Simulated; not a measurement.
HgO (P3_221) from a database structure at its r2SCAN+rVV10 geometry, run in a PAW code at 4 levels of theory. No magnetic order and no zero-point or thermal motion.

The LDA input:
```yaml
crystal:
  lattice:
    - [3.5669566609, 0.0, 0.0]
    - [-1.7834783305, 3.0890750825, 0.0]
    - [0.0, 0.0, 8.7430102683]
  atoms:
    - { symbol: Hg, position: [0.7584097879, 0.7584097879, 0.0] }
    - { symbol: Hg, position: [0.2415902121, 0.0, 0.6666666667] }
    - { symbol: Hg, position: [0.0, 0.2415902121, 0.3333333333] }
    - { symbol: O, position: [0.4620880827, 0.4620880827, 0.5] }
    - { symbol: O, position: [0.5379119173, 0.0, 0.1666666667] }
    - { symbol: O, position: [0.0, 0.5379119173, 0.8333333333] }
kpoints:
  mp_grid: { grid: [12, 12, 4] }
  band_path:
    path:
      - [0.0, 0.0, 0.0]
      - [0.5, 0.0, 0.0]
      - [0.3333333333, 0.3333333333, 0.0]
      - [0.0, 0.0, 0.5]
      - [0.5, 0.0, 0.5]
      - [0.3333333333, 0.3333333333, 0.5]
      - [0.0, 0.203125, -0.395833]
      - [-0.072917, 0.026042, 0.0]
      - [0.0, 0.0, 0.1]
    npoints: 1
hamiltonian:
  xc: lda
scf:
  occupations: { method: fixed }
  n_extra_bands: 5
output:
  forces: true
  stress: true
  eigenvalues: true
```

Main results, then, where recorded, the levels near the gap in eV from the Fermi energy (columns number the bands from 0), one row a point of the path (Γ, M, K, A, L, H, (0, 0.203, -0.396), (-0.073, 0.026, 0), Γ–A (0.20)):
```
Crystal: 6 atoms, lattice volume = 96.336 Å³
Symmetry: 6 space group operations
Space group: P3221 (ITA 154)
```
```
Basis set: ecut = 420 eV, 1835 PW (Γ)
Bands: 44, of which v1, the nominal top of the filled ones, is band 39 counted from 1 (38 counted from 0)
k-points: 69 of 576 (time reversal used)
Free energy (F): -42227.379115 eV
Fermi energy:    10.447544 eV
--- Forces (eV/Å), atoms counted from 1 ---
  atom   1  Hg    -0.00149    -0.00258      0.00000
  atom   2  Hg      0.00298      0.00000      0.00000
  atom   3  Hg    -0.00149      0.00258      0.00000
  atom   4  O     -0.16087    -0.27863      0.00000
  atom   5  O       0.32174      0.00000      0.00000
  atom   6  O     -0.16087      0.27863      0.00000
--- Stress (GPa, compression-positive) ---
       -3.372508       0.000000       0.000000
        0.000000      -3.372508       0.000000
        0.000000       0.000000      -5.180767
  P = ⅓ Tr σ = -3.9753 GPa (-39.753 kbar)
```
```tsv
band_36	band_37	band_38	band_39	band_40	band_41
-0.470	-0.160	-0.160	1.302	3.376	3.376
-0.815	-0.447	-0.419	3.186	3.953	4.032
-1.019	-0.579	-0.579	4.301	4.564	4.564
-0.526	-0.172	-0.172	1.940	1.940	3.963
-1.163	-0.537	-0.276	3.071	3.849	4.168
-1.394	-1.394	-0.135	4.441	4.441	4.658
-0.796	-0.722	0.020	2.176	2.744	5.046
-0.499	-0.218	-0.190	1.292	3.470	3.481
-0.468	-0.247	-0.092	1.327	3.110	3.600
```

With LDA the valence top lies at k = (0, 0.203, -0.396) and the conduction bottom at k = (-0.073, 0.026, 0), 1.27 eV higher; the smallest vertical gap, at Γ–A (0.20 of the way from Γ), is 1.42 eV.

PBE+SOC. Against the first input these blocks differ (the band path and keys that only write files left aside):
```yaml
hamiltonian:
  xc: pbe
scf:
  occupations: { method: fixed }
  n_extra_bands: 10
magnetization:
  noncollinear: true
  spin_orbit: true
```

```
Basis set: ecut = 420 eV, 1835 PW (Γ)
Bands: 88, of which v1, the nominal top of the filled ones, is band 78 counted from 1 (77 counted from 0)
k-points: 69 of 576 (time reversal used)
Free energy (F): -43258.783398 eV
Fermi energy:    10.919737 eV
--- Forces (eV/Å), atoms counted from 1 ---
  atom   1  Hg    -0.00779    -0.01350      0.00000
  atom   2  Hg      0.01559      0.00000      0.00000
  atom   3  Hg    -0.00779      0.01350      0.00000
  atom   4  O       0.01422      0.02463      0.00000
  atom   5  O     -0.02844      0.00000      0.00000
  atom   6  O       0.01422    -0.02463      0.00000
--- Stress (GPa, compression-positive) ---
        5.334863       0.000000       0.000000
        0.000000       5.334863       0.000000
        0.000000       0.000000       5.406343
  P = ⅓ Tr σ = 5.3587 GPa (53.587 kbar)
```
```tsv
band_72	band_73	band_74	band_75	band_76	band_77	band_78	band_79	band_80	band_81	band_82	band_83
-0.537	-0.537	-0.201	-0.201	-0.200	-0.200	1.342	1.342	3.387	3.387	3.421	3.421
-0.843	-0.843	-0.512	-0.512	-0.393	-0.393	3.239	3.239	3.968	3.968	4.105	4.105
-1.056	-1.056	-0.672	-0.570	-0.570	-0.507	4.375	4.375	4.580	4.622	4.672	4.672
-0.595	-0.595	-0.236	-0.236	-0.193	-0.193	1.934	1.934	2.028	2.028	3.981	3.981
-1.162	-1.162	-0.557	-0.557	-0.282	-0.282	3.150	3.150	3.822	3.822	4.236	4.236
-1.454	-1.454	-1.382	-1.306	-0.138	-0.138	4.483	4.495	4.532	4.532	4.722	4.722
-0.864	-0.817	-0.749	-0.734	-0.048	0.017	2.188	2.238	2.753	2.799	5.080	5.093
-0.576	-0.551	-0.277	-0.261	-0.232	-0.202	1.321	1.347	3.484	3.490	3.519	3.523
-0.558	-0.514	-0.287	-0.285	-0.135	-0.133	1.350	1.385	3.117	3.163	3.614	3.639
```

With PBE+SOC the valence top lies at k = (0, 0.203, -0.396) and the conduction bottom at k = (-0.073, 0.026, 0), 1.30 eV higher; the smallest vertical gap, at Γ–A (0.20 of the way from Γ), is 1.48 eV. The mean pressure at these positions is +5.36 GPa, compression counted positive.

**Question.** In the first input these blocks are replaced (the band path and keys that only write files left aside):
```yaml
hamiltonian:
  xc: r2scan
```
What comes out?

**Answer.**
```
Basis set: ecut = 500 eV, 2515 PW (Γ)
Bands: 44, of which v1, the nominal top of the filled ones, is band 39 counted from 1 (38 counted from 0)
k-points: 69 of 576 (time reversal used)
Free energy (F): -43183.788720 eV
Fermi energy:    10.479942 eV
--- Forces (eV/Å), atoms counted from 1 ---
  atom   1  Hg    -0.00186    -0.00323      0.00000
  atom   2  Hg      0.00373      0.00000      0.00000
  atom   3  Hg    -0.00186      0.00323      0.00000
  atom   4  O     -0.01153    -0.01997      0.00000
  atom   5  O       0.02306      0.00000      0.00000
  atom   6  O     -0.01153      0.01997      0.00000
--- Stress (GPa, compression-positive) ---
        1.730399       0.000000       0.000000
        0.000000       1.730399       0.000000
        0.000000       0.000000       1.585343
  P = ⅓ Tr σ = 1.6820 GPa (16.820 kbar)
```
```tsv
band_36	band_37	band_38	band_39	band_40	band_41
-0.522	-0.172	-0.172	1.611	3.926	3.926
-0.817	-0.446	-0.427	3.800	4.575	4.633
-1.053	-0.554	-0.554	4.935	5.196	5.196
-0.560	-0.173	-0.173	2.344	2.344	4.674
-1.146	-0.514	-0.259	3.664	4.492	4.757
-1.405	-1.405	-0.107	5.058	5.058	5.294
-0.816	-0.755	0.021	2.611	3.214	5.696
-0.549	-0.229	-0.202	1.614	4.019	4.029
-0.517	-0.264	-0.101	1.641	3.628	4.187
```
The r2SCAN gap is indirect, 1.59 eV (k = (0, 0.203, -0.396) to Γ), below the direct gap of 1.74 eV at Γ–A (0.20 of the way from Γ). The mean pressure at these positions is +1.68 GPa, compression counted positive.

HSE06. Against the first input these blocks differ (the band path and keys that only write files left aside):
```yaml
kpoints:
  mp_grid: { grid: [6, 6, 2] }
hamiltonian:
  xc: hse06
```

```
Basis set: ecut = 420 eV, 1835 PW (Γ)
Bands: 44, of which v1, the nominal top of the filled ones, is band 39 counted from 1 (38 counted from 0)
k-points: 14 of 72 (time reversal used)
Exchange kernel: α = 0.2500, screened, ω = 0.2079 Å⁻¹, Wigner–Seitz truncation, v(0) = 1044.2513 eV·Å³, q-mesh 6×6×2
hybrid outer 1: dexx = +4.407e-2 eV, tail = 1.26e-4 eV
hybrid outer 2: dexx = +1.739e-6 eV, tail = 6.30e-8 eV, Δε = 1.50e-3 eV, ΔF = 7.49e-3 eV/Å
Free energy (F): -43145.627641 eV
Fermi energy:    9.840789 eV
--- Forces (eV/Å), atoms counted from 1 ---
  atom   1  Hg    -0.00631    -0.01093      0.00000
  atom   2  Hg      0.01262      0.00000      0.00000
  atom   3  Hg    -0.00631      0.01093      0.00000
  atom   4  O     -0.14094    -0.24411      0.00000
  atom   5  O       0.28188      0.00000      0.00000
  atom   6  O     -0.14094      0.24411      0.00000
--- Stress (GPa, compression-positive) ---
        2.140712       0.000000       0.000000
        0.000000       2.140712       0.000000
        0.000000       0.000000       0.611468
  P = ⅓ Tr σ = 1.6310 GPa (16.310 kbar)
```
```tsv
band_36	band_37	band_38	band_39	band_40	band_41
-0.650	-0.203	-0.203	2.455	4.953	4.953
-0.888	-0.478	-0.469	4.808	5.590	5.859
-1.201	-0.550	-0.550	6.233	6.428	6.428
-0.644	-0.182	-0.182	3.318	3.318	5.503
-1.237	-0.488	-0.255	4.796	5.328	5.930
-1.568	-1.568	-0.063	6.359	6.359	6.471
-0.947	-0.847	0.026	3.621	4.259	6.813
-0.677	-0.264	-0.235	2.472	5.059	5.070
-0.637	-0.304	-0.124	2.492	4.668	5.183
```

HSE06 gives an indirect gap of 2.43 eV, from k = (0, 0.203, -0.396) to Γ; the least direct gap is 2.62 eV at Γ–A (0.20 of the way from Γ). The mean pressure at these positions is +1.6 GPa, compression counted positive. The stress of a hybrid is loosely converged here.

The hybrids run on coarser meshes, which limits their stresses and small splittings of levels.

Totals of different functionals, or with and without spin-orbit coupling, can't be compared.

Only the levels marked +SOC include spin-orbit coupling.

The meshes of the hybrids are coarse, so their gaps aren't converged to the digits shown.

Cost: 7 timed runs behind this (inputs of 6 atoms) took 6 to 82 s of wall time each (median 42 s), on 4 threads of Arm Neoverse V2. Of these: LDA single point, 6 s; PBE band structure, 9.1 s; r2SCAN single point, 14 s; HSE06 single point, 61 s; r2SCAN+rVV10 relaxation, 82 s. Launch command: `dft run input.yaml --threads 4 --pin off --max-ram 5529MiB --backend cpu --events-out ev --progress --plain --runs-dir out`. This isn't a like-for-like benchmark. The hosts were shared, and the program was a development build.
